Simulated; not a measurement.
FeO (Wuestite):

```
Fe O
1.0
     0.00000    2.15540    2.15540
     2.15540    0.00000    2.15540
     2.15540    2.15540    0.00000
Fe O
1 1
Cartesian
  0.0000 0.0000 0.0000
  2.1554 2.1554 2.1554
```

Base run:

```yaml
Program: an electronic-structure code
Functional: PBEsol
Potentials_or_basis: built-in PAW
Cutoff: "420 eV (not typed: the program's choice for these potentials)"
k_mesh: 9 × 9 × 9
Occupations: fermi-dirac, width 0.05 eV
Spin: collinear spin, ferromagnetic start
Starting_moments: "[3.8, 0.0] μB"
Fixed_moment: 3.8 μB
```

Its results: pressure -11.2 GPa; site moments Fe +3.31; O +0.27 μB.

Question: The run is repeated on the same cell with these changes: fixed moment from 3.8 μB to 1.5 μB; moments at the start from [3.8, 0.0] to [1.5, 0.0]. What comes out?

Answer: Pressure -30.6 GPa; site moments Fe +1.42; O -0.01 μB.

Caveats: the total moment is fixed, so each spin has its own Fermi level; a cell with one magnetic atom can't hold antiferromagnetic order, which such compounds often take; the PAW data sets come from PBE, with cores solved anew for the run's functional, which leaves a small shift of forces and pressure; the thresholds are loose for stress; the pressure on the cell as given is tens of GPa (some runs).

Of two timed runs behind this (PBEsol single point; inputs of 2 atoms), the shorter needed 1.5 s of wall time and the longer 1.6 s, on 2 threads of Arm Neoverse V1. Launch command: `dft run input.yaml --threads 2 --pin off --max-ram 5632MiB --backend cpu --events-out ev --progress --plain --runs-dir out`. The hosts were shared with other jobs. The program was a development build.
